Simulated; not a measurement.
Strain and the gap of SiO2 (P3_221)

SiO2 (P3_221) from a database structure, relaxed with r2SCAN. Space group P3_221 (No. 154), trigonal; conventional cell a = 4.919 Å, c = 5.415 Å, 12.61 Å³ an atom. Si is surrounded by 4 O at 1.61–1.62 Å; O is surrounded by 2 Si at 1.61–1.62 Å.

The axes x, y and z are those of this cell:
```
CELL_PARAMETERS angstrom
4.91932 0.00000 0.00000
-2.45966 4.26026 0.00000
0.00000 0.00000 5.41528
ATOMIC_POSITIONS crystal
Si 0.00000 0.46884 0.33333
Si 0.53116 0.53116 0.00000
Si 0.46884 0.00000 0.66667
O 0.14389 0.73078 0.54891
O 0.58689 0.85611 0.88224
O 0.26922 0.41311 0.21557
O 0.41311 0.26922 0.78443
O 0.85611 0.58689 0.11776
O 0.73078 0.14389 0.45109
```

Unstrained: With PBE the valence top lies at K and the conduction bottom at Γ, 5.947 eV higher; the smallest vertical gap, at Γ–A (0.10 of the way from Γ), is 6.232 eV. The r2SCAN gap is indirect, 6.601 eV (K to Γ), below the direct gap of 6.886 eV at Γ–A (0.10 of the way from Γ). With HSE06 the valence top lies at K and the conduction bottom at Γ, 7.785 eV higher; the smallest vertical gap, at Γ–A (0.10 of the way from Γ), is 8.081 eV. Meshes: PBE 6×6×6, r2SCAN 6×6×6, HSE06 6×6×4. Strains are changes of length per length. After each strain the atoms were relaxed again with r2SCAN within the symmetry that the strain leaves, so tilts or polar shifts that break it weren't tested; points keep the names that they have in the unstrained zone. Calculated for a static, non-magnetic cell.

Changes of the least gap in eV (an overlap counts as a negative gap):
```csv
strain,volume change (%),space group,PBE,r2SCAN,HSE06,"energy rise, r2SCAN (meV/atom)"
isotropic -3.0 % on every length,-8.7,P3_221,+0.285,+0.334,+0.326,14.5
isotropic -2.0 % on every length,-5.9,P3_221,+0.185,+0.218,+0.213,6.2
isotropic -1.0 % on every length,-3.0,P3_221,+0.090,+0.107,+0.104,1.5
isotropic +1.0 % on every length,+3.0,P3_221,-0.087,-0.103,-0.100,1.2
isotropic +2.0 % on every length,+6.1,P3_221,-0.176,-0.211,-0.202,4.8
isotropic +3.0 % on every length,+9.3,P3_221,-0.291,-0.343,-0.331,10.5
```

Isotropic -3.0 % on every length. HSE06: the gap goes from 7.785 to 8.111 eV (+0.326 eV). Stress change with r2SCAN, compression positive: xx +4.25, yy +4.25, zz +5.43 GPa. For HSE06, dE_g/d ln V = -3.6 eV over this step.

Isotropic -2.0 % on every length. HSE06: the gap goes from 7.785 to 7.998 eV (+0.213 eV). Stress change with r2SCAN, compression positive: xx +2.59, yy +2.59, zz +3.25 GPa. For HSE06, dE_g/d ln V = -3.5 eV over this step.

Isotropic -1.0 % on every length. HSE06: the gap goes from 7.785 to 7.889 eV (+0.104 eV). Stress change with r2SCAN, compression positive: xx +1.18, yy +1.18, zz +1.46 GPa. For HSE06, dE_g/d ln V = -3.4 eV over this step.

Isotropic +1.0 % on every length. HSE06: the gap goes from 7.785 to 7.685 eV (-0.100 eV). Stress change with r2SCAN, compression positive: xx -0.99, yy -0.99, zz -1.21 GPa. For HSE06, dE_g/d ln V = -3.4 eV over this step.

Isotropic +2.0 % on every length. HSE06: the gap goes from 7.785 to 7.583 eV (-0.202 eV); the edges move from K → Γ to M → Γ. Stress change with r2SCAN, compression positive: xx -1.80, yy -1.80, zz -2.18 GPa.

Isotropic +3.0 % on every length. HSE06: the gap goes from 7.785 to 7.454 eV (-0.331 eV); the edges go from K → Γ to Γ–A (0.81) → Γ. Stress change with r2SCAN, compression positive: xx -2.37, yy -2.37, zz -2.91 GPa.

Where an edge lies off the special points, it is a point of the mesh or the k point where a search put PBE's edge or least direct gap, reused for the other functionals, whose own edges may lie a little apart.

The meshes of the hybrids are coarse, so their gaps aren't converged to the digits shown.

Wall times with 9 atoms in the input: PBE single point (7 runs), 4.4 to 6 s each on 2 threads; r2SCAN single point (7 runs), 10 to 12 s each on 2 threads; HSE06 single point (7 runs), 53 to 70 s each on one NVIDIA H100 GPU, with 2 threads. They ran on 2 threads of AMD EPYC 7R13 (Zen 3), plus one NVIDIA H100 GPU for 7 of the runs. The times give a sense of scale, and aren't a controlled comparison. The hosts were shared, so the times are rough. The program was a development build.
